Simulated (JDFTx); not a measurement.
Set up this calculation in JDFTx 1.7.0 (patched build), as the native input.

```
Task                                    : single point
Functional                              : PBEsol
Potentials or basis                     : PseudoDojo-SR-PBEsol-0.4.1-standard with smoothed tails
Cutoff                                  : 1388 eV
Density cutoff                          : 11102 eV
k mesh                                  : 7 × 7 × 4
Occupations                             : fermi-dirac, width 0.05 eV
Spin                                    : no spin polarisation
Local potential set to -Z/r beyond      : 6 bohr
Bands                                   : 24
Density cutoff over wavefunction cutoff : 8
Max SCF steps                           : 100
SCF threshold on the energy             : 1e-09 Ha
Solver of the electrons                 : scf
Further solve for the empty bands       : yes
```

CdI2:

```
I Cd
1.0
     4.24400    0.00000    0.00000
    -2.12200    3.67541    0.00000
     0.00000    0.00000    6.85900
I Cd
2 1
Direct
  0.66667 0.33333 0.75080
  0.33333 0.66667 0.24920
  0.00000 0.00000 0.00000
```

One way to write it, as run:

CdI2.in

```
lattice \
    8.0199976729    -4.0099988365     0.0000000000 \
    0.0000000000     6.9455217231     0.0000000000 \
    0.0000000000     0.0000000000    12.9616314888
coords-type Lattice
ion I      0.6666666667     0.3333333333     0.7508000000 1
ion I      0.3333333333     0.6666666667     0.2492000000 1
ion Cd     0.0000000000     0.0000000000     0.0000000000 1

ion-species pseudo/I.upf
ion-species pseudo/Cd.upf
elec-cutoff 51 408
elec-ex-corr gga-PBEsol
kpoint-folding 7 7 4
elec-smearing Fermi 0.0018374661
elec-n-bands 24
electronic-SCF nIterations 100 energyDiffThreshold 1e-09
electronic-minimize nIterations 30 energyDiffThreshold 1e-7
converge-empty-states yes
forces-output-coords Cartesian

dump-name run.$VAR
dump End Ecomponents EigStats BandEigs Kpoints Forces Stress
```

Potentials or basis: PseudoDojo-SR-PBEsol-0.4.1-standard with smoothed tails.

Launch:

```sh
$ jdftx -c 1 -i CdI2.in -o CdI2.out
```

Results of the run:

```json
{"Pressure": "-0.4 GPa", "Largest force": "0.084 eV/Å", "Band gap on the k mesh": "2.34 eV, indirect (least direct gap 2.51 eV)", "Loewdin charges": "I -0.46; Cd +1.16 e"}
```

Caveat: the atomic charges don't sum to the cell's charge; spin-orbit coupling is left out, which moves the levels of the heavy elements; an odd mesh through Γ misses points on the zone boundary, where band edges often lie; this functional lacks dispersion, which binds the layers, so the pressure and a relaxed spacing across them are unreliable.

Run time: 5.5 min on 1 thread of Arm Neoverse V2, with other jobs on the host, peak memory 0.53 GiB.
